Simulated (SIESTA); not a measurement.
Crystal: CuCl.

```xyz
4
Lattice="3.9100 0.0000 0.0000 -1.9550 3.3862 0.0000 0.0000 0.0000 6.4200" Properties=species:S:1:pos:R:3 pbc="T T T"
Cu    1.9550    1.1287    3.2100
Cu    0.0000    2.2574    0.0000
Cl    1.9550    1.1287    5.6817
Cl    0.0000    2.2574    2.4717
```

Base run:

- Program: SIESTA 5.4.2
- Functional: AM05
- Potentials or basis: PseudoDojo 0.4 standard (PBEsol files)
- Basis: DZP (energy shift 0.003 Ry; two zetas on semicore shells)
- Grid cutoff: 800 Ry
- Energy shift: 0.003 Ry
- k mesh: 8 × 8 × 4
- Occupations: fermi-dirac, width 0.05 eV
- Spin: no spin polarisation

Its results: band gap on the k mesh 0.88 eV, direct; pressure -4.2 GPa; largest force 0.064 eV/Å.

**Question.** The run is repeated on the same cell with these changes: functional from AM05 to LDA; potentials or basis from PseudoDojo 0.4 standard (PBEsol files) to PseudoDojo 0.4 standard (LDA files). What comes out?

**Answer.** Band gap on the k mesh 0.71 eV, direct; pressure -7.7 GPa; largest force 0.060 eV/Å.

Caveats: short orbitals over semicore shells can move pressures by several GPa; the basis of atomic orbitals isn't converged, which shifts pressures, moduli and gaps; the potentials were made for another functional, which shifts forces and pressure (some runs).

Wall times with 4 atoms in the input: LDA band structure, 32 s on one thread of Intel Xeon 6975P-C (Granite Rapids); AM05 band structure, 65 s on one thread of Intel Xeon Platinum 8259CL (Skylake/Cascade Lake). Launch command of the longer: `siesta CuCl.fdf > CuCl.out 2>&1`. Each time covers all that its run computed. The hosts were shared with other jobs, which can slow a run.
